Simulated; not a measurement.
## TePb: a vibration from a frozen displacement

Level of theory: DFT PBEsol, scalar-relativistic, plane waves, PAW. Settings: plane waves to 420 eV, k-mesh 8×8×8 (Γ-centred), Gaussian smearing 0.05 eV. Spin–orbit coupling is left out, which matters for the heavy elements here. No spin polarisation. Energies are free energies at this smearing, counted from the undisturbed cell; pressure is positive in compression.

Zero of the scan (as given, not relaxed at this level; it stands at -0.2 GPa):

```
Te Pb
1.0
     0.00000    3.22700    3.22700
     3.22700    0.00000    3.22700
     3.22700    3.22700    0.00000
Te Pb
1 1
Cartesian
  3.2270 3.2270 3.2270
  0.0000 0.0000 0.0000
```

Every Te atom is moved by x along the Cartesian unit vector (0.000, -0.707, -0.707); the cell and all other atoms stay fixed. The cell's volume is 67.21 Å³; the moved atoms weigh 127.600 u together and the others 207.200 u. Some rows repeat others by symmetry and weren't run.

```csv
x (Å),ΔE (meV/cell),total force on the moved atoms along the move (eV/Å),pressure (GPa)
-0.1000,2.50,0.0564,-0.1104
-0.0875,1.86,0.0468,-0.1378
-0.0750,1.33,0.0382,-0.1615
-0.0625,0.90,0.0304,-0.1815
-0.0500,0.56,0.0233,-0.1979
-0.0375,0.31,0.0170,-0.2105
-0.0250,0.14,0.0110,-0.2195
-0.0125,0.03,0.0055,-0.2249
0.0000,0.00,0.0000,-0.2267
0.0125,0.03,-0.0055,-0.2249
0.0250,0.14,-0.0110,-0.2195
0.0375,0.31,-0.0170,-0.2105
0.0500,0.56,-0.0233,-0.1979
0.0625,0.90,-0.0304,-0.1815
0.0750,1.33,-0.0382,-0.1615
0.0875,1.86,-0.0468,-0.1378
0.1000,2.50,-0.0564,-0.1104
```

**Question.** What frequency belongs to this motion?

**Answer.** The force constant is k = −dF/dx = 0.441 eV/Å², from the parabola through x = -0.0125, 0 and 0.0125. In every cell the moved atoms swing against the rest, so the mass is μ = m₁m₂/(m₁ + m₂) = 78.969 u, and ν̃ = 521.5 cm⁻¹ × √(|k|/μ) = 39 cm⁻¹. To first order in x, and within 1 %, the force on every atom lies along the move and, within each of the two groups, in proportion to the atom's mass, so this is itself a mode at the zone centre of this cell, taken without macroscopic field (the transverse frequency in a polar insulator).

**Question.** How far does the harmonic law reach?

**Answer.** At x = -0.100 Å, kx²/2 = 2.21 meV against the computed 2.50 meV (+13.3 %): the well stiffens in this direction at large amplitude.

Run times: 9 of the runs behind this (PBEsol single point; inputs of 2 atoms) took 1.3 to 11 s of wall time each (median 5.8 s), on one thread (processor not recorded). The program was a development build.
